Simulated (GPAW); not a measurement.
The system is ZrO2.

```
Zr O
1.0
     3.59610    0.00000    0.00000
     0.00000    3.59610    0.00000
     0.00000    0.00000    5.17700
Zr O
2 4
Direct
  0.50000 0.50000 0.50000
  0.00000 0.00000 0.00000
  0.50000 0.00000 0.79700
  0.50000 0.00000 0.29700
  0.00000 0.50000 0.70300
  0.00000 0.50000 0.20300
```

Base run:

| Quantity | Value |
| --- | --- |
| Program | GPAW 26.7.0 |
| Functional | PBEsol |
| Potentials or basis | PAW data sets generated in the run's folder for this functional |
| Cutoff | 600 eV |
| Basis | pw |
| k mesh | 6 × 6 × 4 |
| Occupations | fermi-dirac, width 0.001 eV |
| Spin | no spin polarisation |

Its results: band gap on the k mesh 3.95 eV, indirect (least direct gap 4.05 eV); electronic dielectric tensor (diagonal) 5.42, 5.42, 4.88.

Question: The run is repeated on the same cell with these changes: functional from PBEsol to RPBE; potentials or basis from PAW data sets generated in the run's folder for this functional to the program's PAW data sets (release 1.2.1) made for this functional. What comes out?

Answer: Band gap on the k mesh 4.05 eV, indirect (least direct gap 4.15 eV); electronic dielectric tensor (diagonal) 5.25, 5.25, 4.74.

Caveats: the long-wavelength limit can be off by several per cent where d states take part; an odd mesh through Γ misses points on the zone boundary, where band edges often lie.

Cost: of two timed runs behind this (inputs of 6 atoms), the shorter took 4.6 min of wall time and the longer 4.8 min, on one thread of Arm Neoverse V1. The hosts were shared with other jobs, which can slow a run.
